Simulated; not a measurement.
Structure from Materials Project entry mp-1055994 (possibly hypothetical), not relaxed further.

An input for In and the output that it gave: DFT, r2SCAN, all-electron LAPW, scalar-relativistic.

Command: `dft run input.yaml --threads 1 --pin off --max-ram 2048MiB --backend cpu --events-out ev --progress --plain --runs-dir out` The run took 23 s on 1 thread of Arm Neoverse V1, with other jobs on the host, peak memory 0.41 GiB.

```yaml
crystal:
  lattice:
    - [-1.62973527, 1.62973527, 2.49289935]
    - [1.62973527, -1.62973527, 2.49289935]
    - [1.62973527, 1.62973527, -2.49289935]
  atoms:
    - { symbol: In, position: [0.0, 0.0, 0.0] }
kpoints:
  mp_grid: { grid: [14, 14, 14] }
  band_path:
    path:
      - [0.0, 0.0, 0.0]
      - [0.0, 0.0, 0.5]
      - [0.25, 0.25, 0.25]
      - [0.0, 0.5, 0.0]
      - [0.0, 0.0, 0.0]
      - [0.5, 0.5, -0.5]
      - [0.3568475698, 0.6431524302, -0.3568475698]
      - [-0.3568475698, 0.3568475698, 0.3568475698]
      - [0.0, 0.0, 0.0]
    npoints: 14
scf:
  occupations: { method: fermi_dirac, width: 0.03 }
hamiltonian:
  xc: r2scan
  pseudopotentials: { kind: all_electron, lapw: { basis_error: 0.001 } }
output:
  forces: true
  stress: true
  eigenvalues: true
  populations: true
  dos: { projected: true, de: 0.2, e_range: [-14, 8] }
```

What the program printed:

```
In: projections on atomic orbitals take those of the free atom 1s2 2s2 2p6 3s2 3p6 3d10 4s2 4p6 4d10 5s2 5p1, of charge +0.00 (hamiltonian.pseudopotentials.projection_atoms)
LAPW: plane waves up to 6.830 Å⁻¹, error target 1.0e-3 eV per atom; small_component_spin mean_spin; In in spheres of 1.630 Å, 21 of its electrons in bands, Dirac shells []
Engine: dft
Pseudopotentials: kind: all_electron
Pseudopotential: In, LAPW, valence charge 21, Koelling and Harmon's equation, gaussian nucleus
Functional definition: r2SCAN
  parameter k0 = 0.174
  parameter k1 = 0.065
  parameter a1 = 4.9479
  exchange = r2scan_x(k0 = k0, k1 = k1, a1 = a1)
  correlation = r2scan_c
Crystal: 1 atoms, lattice volume = 26.485 Å³
Basis set: ecut = 177.73175881740647 eV, 145 PW (Γ), exchange–correlation at level 3
Bands: 15, of which v1, the nominal top of the filled ones, is band 11 counted from 1 (10 counted from 0)
Symmetry: 16 space group operations
Space group: I4/mmm (ITA 139), of the structure as read, at distance tolerance 3.0e-5 Å
k-points: 244 of 2744
Non-local potential: In, projectors of the file, none
Initial density: superposition of atomic densities (chi_scale 0.1, normalization cell)
Initial wavefunctions: plane waves of lowest kinetic energy (no species holds an atomic orbital)
Functional: x = r2scan, c = r2scan; τ floored in thin density (d = 2e-4 eV/Å³)
iter 1 solved again at ethr=3.12e-5 eV; its pass at ethr=1.00e-1 eV (dr2=6.56e-3 eV) is discarded
SCF iter   1: F=—  HF=-160068.300871 eV  |F-HF|=—  |Δ(HF+E_count)|=         —  Δρ=5.86e-3  dr2=6.62e-3  dr2_τ=9.30e-3  ethr=3.12e-5  ⟨swp⟩=3.8  Hψ=26626  notcnv=0
preconditioner: auto → Kerker (q_TF=auto, 2.625 Å⁻¹)  [metal: Δε(μ)=0.051 eV  Ē_g=20.314 eV  σ=0.030 eV  W_gap=0.39  n_scr=10 (ndim 8)  ℏωp=26.0 eV  f_vac=0.000  D(μ)=0.34/eV (n_scr^D=0)]
SCF iter   2: F=—  HF=-160068.301062 eV  |F-HF|=—  |Δ(HF+E_count)|=   1.91e-4  Δρ=3.70e-3  dr2=3.15e-3  dr2_τ=2.66e-2  ethr=3.12e-5  ⟨swp⟩=2.9  Hψ=11755  notcnv=0
SCF iter   3: F=—  HF=-160068.308435 eV  |F-HF|=—  |Δ(HF+E_count)|=   7.37e-3  Δρ=2.66e-3  dr2=1.81e-3  dr2_τ=5.93e-5  ethr=1.50e-5  ⟨swp⟩=2.7  Hψ=11645  notcnv=0
SCF iter   4: F=—  HF=-160068.312655 eV  |F-HF|=—  |Δ(HF+E_count)|=   4.22e-3  Δρ=1.17e-3  dr2=4.23e-4  dr2_τ=4.36e-5  ethr=8.64e-6  ⟨swp⟩=3.0  Hψ=11847  notcnv=0
iter 5 solved again at ethr=1.39e-7 eV; its pass at ethr=2.02e-6 eV (dr2=2.92e-5 eV) is discarded
SCF iter   5: F=—  HF=-160068.313302 eV  |F-HF|=—  |Δ(HF+E_count)|=   6.48e-4  Δρ=2.99e-4  dr2=2.92e-5  dr2_τ=9.07e-5  ethr=1.39e-7  ⟨swp⟩=2.0  Hψ=18633  notcnv=0
SCF iter   6: F=—  HF=-160068.313331 eV  |F-HF|=—  |Δ(HF+E_count)|=   2.86e-5  Δρ=5.47e-5  dr2=5.72e-7  dr2_τ=6.97e-7  ethr=1.39e-7  ⟨swp⟩=3.0  Hψ=10760  notcnv=0
SCF iter   7: F=-160068.313332 eV  HF=-160068.313332 eV  |F-HF|=9.11e-8  |Δ(HF+E_count)|=   1.21e-6  Δρ=1.52e-5  dr2=7.10e-8  dr2_τ=1.90e-8  ethr=2.72e-9  ⟨swp⟩=3.0  Hψ=10782  notcnv=0
SCF 1 converged in 7 iterations: F = -160068.313332 eV  dr2 = 7.10e-8
NSCF: frozen V_eff on 113 k-points
SCF converged after 7 iterations
Free energy (F): -160068.313332 eV
Harris-Foulkes:  -160068.313332 eV  (|F-HF|=9.11e-8)
Internal energy: -160068.312245 eV  (E = F + TS)
E sigma→0 (E₀):  -160068.312789 eV
Entropy (-TS):   -0.001087 eV (-1.087 meV/atom)
Fermi energy:    13.343563 eV
--- Per-component energies (eV) ---
  E_band       = -579.775211
  E_kinetic    = 167998.117080
  E_xc         = -4376.232719
  E_electrostatic = -323690.196607  (all electrons and nuclei)
  E_smearing   = -0.001087  (= −TS)
  E_closure    = 0.000000  (closes the sum)
  Σ components = -160068.313332   (vs F -160068.313332, Δ=0.00e0)
  Basis errors (estimates in eV, not in F): energy 3.6e-4 per atom: plane waves 3.2e-4 (2.0e-4 summed), levels above the bands 2.3e-199, relativity 1.2e-7, radial functions 4.6e-5, core shells 1.7e-9; eigenvalues (radial functions only) 2.0e-5; not estimated: angular momenta, meshes, grids; target (lapw.basis_error) 1.0e-3; muffin-tin radii In 1.630 Å
--- Forces (eV/Å), atoms counted from 1 ---
  atom   1  In     0.00000000    -0.00000000     0.00000000
  max |Σ_I F_I| component: 6.93e-33 eV/Å
--- Stress (GPa, compression-positive) ---
       -0.551301      -0.000000      -0.000000
       -0.000000      -0.551301       0.000000
       -0.000000       0.000000      -0.044350
  P = ⅓ Tr σ = -0.3823 GPa (-3.823 kbar)
--- Band table (eV; the first three rows and the last of 244) ---
  k-point 0: bands = ["-105.4941", "-63.0034", "-62.9903", "-62.9903", "-2.0577", "-1.9443", "-1.9443", "-1.8737", "-1.7551", "3.3450", "24.3252", "24.3252", "24.5538", "25.4073", "27.6668"]
  k-point 1: bands = ["-105.4940", "-63.0035", "-62.9907", "-62.9906", "-2.0349", "-1.9566", "-1.9313", "-1.8675", "-1.7647", "3.5085", "23.2881", "23.5499", "23.7700", "24.6505", "28.8712"]
  k-point 2: bands = ["-105.4939", "-63.0038", "-62.9919", "-62.9913", "-1.9910", "-1.9700", "-1.8941", "-1.8608", "-1.7841", "4.0024", "21.6028", "21.9225", "22.5964", "23.5092", "27.1418"]
  k-point 243: bands = ["-105.4936", "-63.0100", "-62.9927", "-62.9927", "-2.2360", "-2.1096", "-1.6538", "-1.6249", "-1.6249", "10.2566", "10.4168", "18.2913", "18.2913", "21.6971", "22.1504"]
--- Löwdin populations: 1 site ---
  site symbol       q [e]
     0     In     48.9836
  spilling = 0.000335 (of n_electrons = 49.000000)
```
